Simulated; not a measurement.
Hf₂N₂O: how the energy converges with the cutoff

Hf₂N₂O, P2_1/m, a = 4.273 Å, b = 3.437 Å, c = 8.679 Å, β = 100.1°. The structure is a Materials Project entry; whether it is the stable form wasn't checked. The program: PBE, PAW, cutoff varied, Γ-centred 6×8×4 mesh on 10 atoms, Gaussian smearing 0.02 eV; no spin polarisation. Single points at one geometry, the cutoff alone changed; ΔE is the energy at zero smearing over the run at 850 eV (runs within 0.3 meV/atom of it are left out). The runs up to 380 eV lie under the cutoff recommended for these PAW datasets.

```tsv
cutoff (eV)	ΔE (meV/atom)
150	20937.99
200	4808.43
250	1156.98
300	235.28
350	47.03
380	17.75
420	4.52
460	1.39
520	?
600	0.48
```

Assume ΔE falls exponentially with the cutoff, fit y = ln ΔE against x, the cutoff in eV, to the other rows, and predict the missing value.

y = 9.949, 8.478, 7.054, 5.461, 3.851, 2.876, 1.509, 0.329, -0.734. Means x = 345.6, y = 4.3081; Σ(Δx)² = 155222, ΣΔxΔy = -4023; the slope is their ratio. y = 13.26 − 0.02592 x, a factor of ten per 89 eV. At 520 eV this gives ΔE = 0.80 meV/atom. The run gave 0.81, a ratio of 0.99. Between neighbouring rows the decay runs from a factor of ten per 67 eV to one per 352 eV, so one exponential is only a rough guide. The fast fall gives way to a slow tail, so a fit to low cutoffs promises convergence too early.

Cost: 12 runs of about 11 core-minutes in all, on Intel Xeon Processor @ 2.70GHz (shared hosts).